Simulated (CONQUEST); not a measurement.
# Cu2S under changes of volume

One of the cells (14.269 Å³/atom); the others are scaled copies at fixed shape and fractional positions:

```
Cu S
1.0
     3.92653    0.00000    0.00000
     0.00000    3.92653    0.00000
     0.00000    0.00000    5.55296
Cu S
4 2
Cartesian
  0.0000 1.9633 4.1647
  1.9633 0.0000 1.3882
  0.0000 1.9633 1.3882
  1.9633 0.0000 4.1647
  0.0000 0.0000 0.0000
  1.9633 1.9633 2.7765
```

The cell comes from a database or a generator and needn't be the stable form of this composition.

| Item | Value |
| --- | --- |
| Program | CONQUEST 1.3 |
| Functional | PBE |
| Potentials or basis | PseudoDojo NC PBE, DZP, grid of 48 × 48 × 60 points |
| k mesh | 7 × 7 × 5 |
| Occupations | fermi-dirac, width 0.05 eV |
| Spin | no spin polarisation |

| volume (Å³/atom) | energy over the lowest point (meV/atom) | pressure (GPa) |
| --- | --- | --- |
| 13.413 | ? | ? |
| 13.698 | 24.10 | 7.9 |
| 13.984 | 12.43 | 5.4 |
| 14.269 | 4.42 | 3.5 |
| 14.554 | 0.40 | 1.2 |
| 14.840 | 0.00 | -0.5 |
| 15.125 | 2.22 | -1.8 |

Question: What does the run at 13.413 Å³/atom give?

Answer: Energy over the lowest point 41.44 meV/atom; pressure 11.5 GPa.

Worked out: A Birch-Murnaghan fit of order 3 (a polynomial in V^(-2/3)) to the other rows has its minimum at 14.75 Å³/atom with B0 = V·E''(V) = 92 GPa and B' = 3.7. It gives 40.45 meV/atom at 13.413 Å³/atom, against the run's 41.44, and -dE/dV = 10.5 GPa, against 11.5.

Energies are extrapolated to zero smearing.

Caveats: the basis of atomic orbitals isn't converged, which shifts pressures, moduli and gaps; the run has no spin polarisation; the run breaks the cell's symmetry a little (some runs).

Timing: 7 timed runs behind this (PBE equation of state) needed 2.9 to 3.3 min of wall time each (median 3.1 min), on one thread of Intel Xeon Platinum 8259CL (Skylake/Cascade Lake). Launch command: `Conquest`. The hosts were shared, so the times are rough.
